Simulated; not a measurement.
**TlCl: the gap under strain**

TlCl, Fm-3m, a = 6.529 Å. This isn't the usual stable structure of the compound. The program: PBE, PAW, 420 eV, Γ-centred 6×6×4 mesh on 4 atoms, Gaussian smearing 0.02 eV; no spin polarisation. Series: biaxial strain in the a-b plane, c and atoms relaxed; x is the strain in per cent. The axes a, b, c are those of the computed cell (4.617, 4.617, 6.529 Å), along [1 1 0], [-1 1 0], [0 0 1] of the cell named above. The gap is sought over the whole zone.

| x (%) | gap y (eV) |
| --- | --- |
| -3.0 | ? |
| -2.0 | 2.452 |
| -1.0 | 2.506 |
| 0.0 | 2.553 |
| 1.0 | 2.600 |
| 2.0 | 2.637 |
| 3.0 | 2.669 |

Problem. Fit y = E0 + c1 x + c2 x² to the other rows, give the deformation potential for this strain, and predict the missing gap.

Solution. Least squares on the rows shown. y = 2.5549 + 0.046250 x − 0.0026786 x². The deformation potential is 100 c1 = 4.62 eV per unit strain. At x = -3.0 the fit asked for gives 2.392 eV. The run gave 2.388 eV, so the fit is 0.004 eV too high, a small miss on the scale of the series.

Spin-orbit coupling is left out, which matters for the bands of heavy elements.

Run times: 14 of the runs behind this (inputs of 4 atoms) took 3.7 to 11 s of wall time each (median 4.8 s), on one thread (processor not recorded). For example: PBE single point, 3.7 s; PBE cell relaxation (6 runs), 3.7 to 7.2 s each. The times give a sense of scale, and aren't a controlled comparison. The program was a development build.
